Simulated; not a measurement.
Bands of InAgO2

```
In Ag O
1.0
     1.63840    0.94593    6.29263
    -1.63840    0.94593    6.29263
     0.00000   -1.89186    6.29263
In Ag O
1 1 2
Direct
  0.50000 0.50000 0.50000
  0.00000 0.00000 0.00000
  0.11000 0.11000 0.11000
  0.89000 0.89000 0.89000
```

Atoms are numbered in the order listed.

The cell comes from COD entry 1509397, which wasn't checked; take it as a given geometry.

Spin–orbit coupling is left out, though it moves levels of the heavy atoms by tenths of an eV or more.

Level of theory: DFT, PBE, all-electron LAPW, scalar-relativistic.

Settings: a Γ-centred 11×11×11 k mesh, Fermi–Dirac smearing of 0.01 eV, basis error target 0.5 meV/atom, no spin polarisation.

Points in fractions of the reciprocal vectors of this cell: Γ (0, 0, 0), T (0.5, 0.5, 0.5), H2 (0.818, 0.182, 0.5), H0 (0.5, -0.182, 0.182), L (0.5, 0, 0), S0 (0.341, -0.341, 0), S2 (0.659, 0, 0.341), F (0.5, 0, 0.5). The path joins them by straight lines in the order Γ–T–H2–H0–L–Γ–S0–S2–F; legs that retrace an earlier one aren't tabulated. Energies are in eV from the top of the valence band.

(1) Is there a gap, and where are the band edges?

(2) List the levels between -5 and 5 eV at the symmetry points.

Answers

(1) 0.37 eV, indirect from F (0.5, 0, 0.5) to Γ (so small a gap may close at points that the mesh and path miss).

(2) 
Γ: -3.50, -2.97 (×2), -2.84 (×2), -2.67, -2.14 (×2), -0.74 (×2), 0.37, 4.56
T: -4.91, -4.65, -3.53, -3.21 (×2), -2.84 (×2), -1.45 (×2), -1.18 (×2), 1.92, 3.34
H2: -4.42, -4.06, -3.42, -2.92, -2.72, -2.51, -1.66, -1.49, -0.05
H0: -4.42, -4.06, -3.42, -2.92, -2.72, -2.51, -1.66, -1.49, -0.05
L: -4.60, -3.94, -3.45, -2.05, -2.04, -1.99, -1.81, -1.39, -0.37, 3.21
S0: -4.50, -3.97, -3.54, -2.77, -2.70, -2.33, -2.02, -1.34, -0.06
S2: -4.50, -3.97, -3.54, -2.77, -2.70, -2.33, -2.02, -1.34, -0.06
F: -4.98, -4.19, -3.44, -3.36, -3.11, -3.09, -2.51, -1.99, -0.61, 0.00, 3.43

Timing: the run behind this (4 atoms in its input) took 3 min of wall time on one thread (processor not recorded). The program was a development build.
